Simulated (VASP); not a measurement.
Wanted: an ASE script for a VASP 6.6.1 run.

- Task: equation of state
- Functional: PBE
- Dispersion: D3
- Potentials or basis: VASP PAW PBE potentials, release 64 (Cl, Cs_sv, Ge_d)
- Cutoff: 520 eV
- k mesh: 5 × 5 × 5
- Occupations: tetrahedron
- Spin: no spin polarisation
- Further INCAR settings: ALGO = Fast; EDIFF = 1.00e-06

Crystal: CsGeCl3.

```
CELL_PARAMETERS angstrom
3.84682 2.22096 3.17830
-3.84682 2.22096 3.17830
0.00000 -4.44192 3.17830
ATOMIC_POSITIONS crystal
Cl 0.49671 0.49671 0.94864
Cs 0.99840 0.99840 0.99840
Ge 0.51553 0.51553 0.51553
Cl 0.49671 0.94864 0.49671
Cl 0.94864 0.49671 0.49671
```

The cell comes from a database or a generator and needn't be the stable form of this composition.

These files were run (other wordings do the same):

run.py

```python
from ase.calculators.vasp import Vasp
from ase.eos import EquationOfState
from ase.io import Trajectory
from ase.spacegroup import crystal
from ase.units import GPa

atoms = crystal(
    ['Cs', 'Ge', 'Cl'],
    basis=[[0.3333333333, 0.6666666667, 0.6650700167], [0.3333333333, 0.6666666667, 0.1821998167], [0.634617, 0.8173085, 0.31402117]],
    spacegroup=160,
    setting=1,
    cellpar=[7.69363278, 7.69363278, 9.5349016, 90.0, 90.0, 120.0],
    primitive_cell=True,
)
calc = Vasp(
    directory='calc',
    xc='pbe',
    pp='PBE',
    setups='recommended',
    prec='Accurate',
    encut=520,
    ediff=1e-06,
    ismear=-5,
    sigma=0.05,
    lreal=False,
    lasph=True,
    nelm=100,
    algo='Fast',
    isif=2,
    lwave=False,
    lcharg=False,
    ivdw=11,
    kpts=[5, 5, 5],
    gamma=True,
)
atoms.calc = calc
cell = atoms.cell.copy()
volumes, energies = [], []
traj = Trajectory('eos.traj', 'w')
for x in [0.94, 0.96, 0.98, 1.0, 1.02, 1.04, 1.06]:
    atoms.set_cell(cell * x ** (1 / 3), scale_atoms=True)
    volumes.append(atoms.get_volume())
    energies.append(atoms.get_potential_energy())
    traj.write(atoms)
    print(f'{x:5.2f} {volumes[-1]:12.5f} {energies[-1]:14.6f}')

v0, e0, B = EquationOfState(volumes, energies, eos='sj').fit()
print(f'V0 = {v0:.4f} A^3, E0 = {e0:.6f} eV, B = {B / GPa:.2f} GPa')
```

Potentials or basis: VASP PAW PBE potentials, release 64 (Cl, Cs_sv, Ge_d).

The run is started by

```console
$ python run.py
```

Results of the run:

```json
{"Equilibrium volume": "33.29 Å³/atom", "Bulk modulus at fixed shape and positions": "26 GPa", "Pressure derivative of the bulk modulus": "4.0"}
```

Caveat: the cell was scaled at fixed shape and fractional positions, which overstates the stiffness of a crystal with free parameters, most of all of layers and chains.

Wall time 8.1 min on 1 thread of Intel(R) Xeon(R) Platinum 8488C (Sapphire Rapids), with other jobs on the host, peak memory 0.31 GiB.
